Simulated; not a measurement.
DyN:

```xyz
2
Lattice="0.0000 2.4525 2.4525 2.4525 0.0000 2.4525 2.4525 2.4525 0.0000" Properties=species:S:1:pos:R:3 pbc="T T T"
Dy    0.0000    0.0000    0.0000
N     2.4525    2.4525    2.4525
```

Below is the output of the program for this cell. Logs are shortened: lines on timing, memory, paths and dates and some standing lists are left out, and cuts for length are marked.

```text
Warning: RAYON_NUM_THREADS=2 ignored (pool sized by the plan → 2); use --threads N
Engine: dft, aarch64-unknown-linux-gnu
Pseudopotentials: kind: paw
Pseudopotential: Dy, paw, valence charge 20, recommended cutoff 420 eV (normal), Dy.paw
Pseudopotential: N, paw, valence charge 5, recommended cutoff 420 eV (normal), N.paw
Functional definition: PBEsol
  exchange = pbesol_x
  correlation = pbesol_c
Crystal: 2 atoms, lattice volume = 29.502 Å³
Basis set: ecut = 420 eV, 561 PW (Γ), exchange–correlation on 48×48×48 points (8 copies of the dense FFT grid, shifted against one another)
Bands: 19, of which v1, the nominal top of the filled ones, is band 13 counted from 1 (12 counted from 0)
Symmetry: 48 space group operations
Space group: Fm-3m (ITA 225), of the structure as read, at distance tolerance 3.1e-5 Å
Magnetic group: BNS 225.116 (UNI 1618), of the structure as read, at distance tolerance 3.1e-5 Å
k-points: 35 of 729
Non-local potential: Dy, projectors of the file, l = 0: 3, l = 1: 2, l = 2: 2, l = 3: 3
Non-local potential: N, projectors of the file, l = 0: 2, l = 1: 2, l = 2: 1
PAW form: soft (Blöchl's): semilocal exchange-correlation on the pseudo side does not see the compensation charge
PAW frozen core: Dy, regenerated for the run's functional, and the local potential with it (the file was generated under x = pbe(κ = 0.804, μ = 0.2195149727645171), c = pbe(β = 0.06672455060314922))
PAW frozen core: N, regenerated for the run's functional, and the local potential with it (the file was generated under x = pbe(κ = 0.804, μ = 0.2195149727645171), c = pbe(β = 0.06672455060314922))
PAW one-centre angular grid: Dy, 590 points (default); XC on 64 Gauss nodes
PAW one-centre angular grid: N, 110 points (default); XC on 64 Gauss nodes
Initial density: superposition of atomic densities (chi_scale 0.1, normalization cell, long waves kept (reshape's long-wave potential 0.00 eV rms))
Starting moments: Σ|m| = 5 μB on 1 of 2 sites
Initial wavefunctions: pseudopotential atomic-orbital guess
Functional: x = pbesol(κ = 0.804, μ = 0.12345679012345678), c = pbesol(β = 0.046)
iter 1 solved again at ethr=1.80e-3 eV; its pass at ethr=3.10e-3 eV (dr2=4.51e-1 eV) is discarded
SCF iter   1: F=—  HF=-10877.475520 eV  |F-HF|=—  |Δ(HF+E_count)|=         —  Δρ=5.37e-2 (↑2.49e-2 ↓5.37e-2)  dr2=4.50e-1  dr2_m=2.35e-1  M=4.987 μB ∫|m|=4.987 μB  β_m=0.30  ethr=1.80e-3  ⟨swp⟩=1.0  Hψ=7860  notcnv=0
Mixer restart at iter 1: flushing history
[... 114 lines left out ...]
Free energy (F): -10878.166201 eV
Harris-Foulkes:  -10878.166201 eV  (|F-HF|=0.00e0)
Internal energy: -10878.116176 eV  (E = F + TS)
E sigma→0 (E₀):  -10878.141189 eV
Entropy (-TS):   -0.050025 eV (-25.013 meV/atom)
Fermi energy:    16.033998 eV
--- Per-component energies (eV) ---
  E_band       = 114.408740
  E_kinetic    = 510.745915
  E_local      = -3006.651196  (includes V_loc(G=0)·N_el)
  E_nonlocal   = 795.985344
  E_hartree    = 1220.180807
  E_xc         = -248.315355
  E_vxc        = -294.981279  (∫ρ·V_xc dr)
  E_paw        = -6908.924584  (= ΣΔE_a)
  E_vpaw       = -331.051717  (= ΣTr[D̂ρ^β])
  E_aug_tail   = 0.000083  (compensation charges beyond the density's cutoff)
  E_ewald      = -3241.979198
  E_core_change = 0.842008  (= ΣΔE_core)
  E_smearing   = -0.050025  (= −TS)
  E_closure    = -0.000000  (closes the sum)
  Σ components = -10878.166201   (vs F -10878.166201, Δ=0.00e0)
--- Forces (eV/Å), atoms counted from 1 ---
  atom   1  Dy    -0.00000000     0.00000000     0.00000000
  atom   2  N      0.00000000    -0.00000000    -0.00000000
  max |Σ_I F_I| component: 8.02e-30 eV/Å
--- Stress (GPa, compression-positive) ---
       -0.005821      -0.000000      -0.000000
       -0.000000      -0.005821       0.000000
       -0.000000      -0.000000      -0.005821
  P = ⅓ Tr σ = -0.0058 GPa (-0.058 kbar)
--- Band table (eV; the first three rows and the last of 70) ---
  k-point 0 ↑: bands = ["-30.5572", "-5.8048", "-5.8048", "-5.8048", "2.1833", "11.8500", "11.8500", "11.8500", "12.1210", "12.8767", "12.8767", "12.8767", "15.8567", "15.8567", "15.8567", "18.6017", "18.6017", "18.6017", "19.6071"]
  k-point 1 ↑: bands = ["-30.5453", "-5.9889", "-5.8169", "-5.8169", "2.4425", "11.8096", "11.8665", "11.8665", "12.1312", "12.8553", "12.8553", "12.8774", "15.0308", "15.3344", "15.3344", "18.7677", "18.9645", "18.9645", "20.3748"]
  k-point 2 ↑: bands = ["-30.5148", "-6.4163", "-5.8474", "-5.8474", "3.0725", "11.6755", "11.9222", "11.9222", "12.1591", "12.8074", "12.8074", "12.8792", "13.6592", "14.3670", "14.3670", "19.1762", "19.8916", "19.8916", "21.8568"]
  k-point 34 ↓: bands = ["-28.2915", "-5.2361", "-5.0199", "-4.7762", "3.5089", "12.9201", "14.0537", "14.1512", "15.8785", "15.8808", "16.1853", "16.4246", "16.4613", "16.5944", "16.8058", "19.6446", "20.8770", "24.2301", "24.8939"]
--- Relaxed structure (5 steps of the walk, 5 accepted, 2 SCFs on fresh bases) ---
  F+E_penalty+E_count = -10878.16620128 eV   max|allowed force component| = 5.456e-30 eV/Å   (the final SCF, on the basis selected at the relaxed cell)
  cell:  # Å, volume = 27.8457 Å³
    - [1.9380630466582425e-33, 2.4057077964639633, 2.4057077964639633]
    - [2.4057077964639633, 1.1225741514363994e-33, 2.4057077964639633]
    - [2.4057077964639633, 2.4057077964639633, -1.6302896796898602e-33]
  atoms:
    - { symbol: Dy, position: [-7.19851491276179e-35, 4.7444757379564445e-35, 5.72609140787836e-35] }
    - { symbol: N, position: [0.5, 0.5, 0.5] }
```

What input gives this log?

Relaxation of cell and atoms with PBEsol, collinear spin, ferromagnetic start. The files as run (others can give the same):

input.yaml
```yaml
crystal:
  lattice:
    - [0.0, 2.4525, 2.4525]
    - [2.4525, 0.0, 2.4525]
    - [2.4525, 2.4525, 0.0]
  atoms:
    - { symbol: Dy, position: [0.0, 0.0, 0.0], spin: 5.0 }
    - { symbol: "N", position: [0.5, 0.5, 0.5] }
hamiltonian:
  xc: pbesol
  pseudopotentials: { kind: paw }
magnetization:
  spin_polarized: true
kpoints:
  mp_grid: { grid: [9, 9, 9] }
scf:
  occupations: { method: fermi_dirac, width: 0.05 }
output:
  forces: true
  stress: true
  write_density: true
  write_potential: true
  elf: true
  volumetric_format: npy
relax:
  f_tol: 0.01
  max_steps: 40
  cell: { stress_tol: 0.05 }
```

Potentials or basis: built-in PAW.
Run with:
```sh
$ dft run input.yaml --threads 2 --pin off --max-ram 5632MiB --backend cpu --events-out ev --progress --plain --runs-dir out
```

Caveat: the magnetic or orbital state may not be the lowest; the plane-wave basis is chosen anew once the cell has moved, so the energies of steps on either side of that aren't comparable; the pressure holds a Pulay correction of +0.3 GPa for the finite cutoff; without U or exact exchange the f levels are misplaced, which can close gaps and shift moments and volumes; the PAW data sets come from PBE, with cores solved anew for the run's functional, which leaves a small shift of forces and pressure.

Timing: the PBEsol cell relaxation behind this (2 atoms in its input) took 12 s (wall time) on 2 threads of Arm Neoverse V1, with a peak memory of 0.32 GiB. The host was shared, so the time is rough. The program was a development build.
